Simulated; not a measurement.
The system is SnAu (Yuanjiangite).

```
Au Sn
1.0
     4.31400    0.00000    0.00000
    -2.15700    3.73603    0.00000
     0.00000    0.00000    5.51200
Au Sn
2 2
Direct
  0.00000 0.00000 0.50000
  0.00000 0.00000 0.00000
  0.66667 0.33333 0.75000
  0.33333 0.66667 0.25000
```

| Item | Value |
| --- | --- |
| Program | unnamed code |
| Task | single point |
| Functional | PBEsol |
| Potentials or basis | built-in PAW |
| Cutoff | 420 eV (not typed: the program's choice for these potentials) |
| k mesh | 7 × 7 × 5 |
| Occupations | fermi-dirac, width 0.05 eV |
| Spin | no spin polarisation |

On this cell: pressure 1.5 GPa; largest force under 0.003 eV/Å; band gap on the k mesh none (metal or under the smearing width).

The same run follows on a disturbed copy (atoms moved at random, drawn with an rms of 0.05 Å):

```
Au Sn
1.0
     4.31400    0.00000    0.00000
    -2.15700    3.73603    0.00000
     0.00000    0.00000    5.51200
Au Sn
2 2
Cartesian
  -0.0114 0.0157 2.7666
  0.0217 0.0098 -0.0384
  2.1198 1.2082 4.1282
  -0.0060 2.4964 1.4096
```

Problem. What changes?

Solution. The energy (extrapolated to zero smearing) moves by +7.5 meV/atom; pressure 1.8 GPa; largest force 0.642 eV/Å; band gap on the k mesh none (metal or under the smearing width).

Forces on the atoms (eV/Å):
```
Au  -0.115 -0.155 -0.462
Au  -0.195 -0.153  0.592
Sn   0.272  0.284  0.038
Sn   0.037  0.024 -0.168
```

Stress tensor (GPa, compression positive):
```
 1.91  0.41 -0.03
 0.41  0.96 -0.04
-0.03 -0.04  2.42
```

Caveats: the PAW data sets come from PBE, with cores solved anew for the run's functional, which leaves a small shift of forces and pressure.

Run times: of two timed runs behind this (PBEsol single point; inputs of 4 atoms), the shorter needed 2.7 s of wall time and the longer 21 s, on one thread of Intel Xeon at 2.3 GHz. Launch command: `dft run input.yaml --threads 1 --pin off --max-ram 3584MiB --backend cpu --events-out ev --progress --plain --runs-dir out`. The hosts were shared, so the times are rough. The program was a development build.
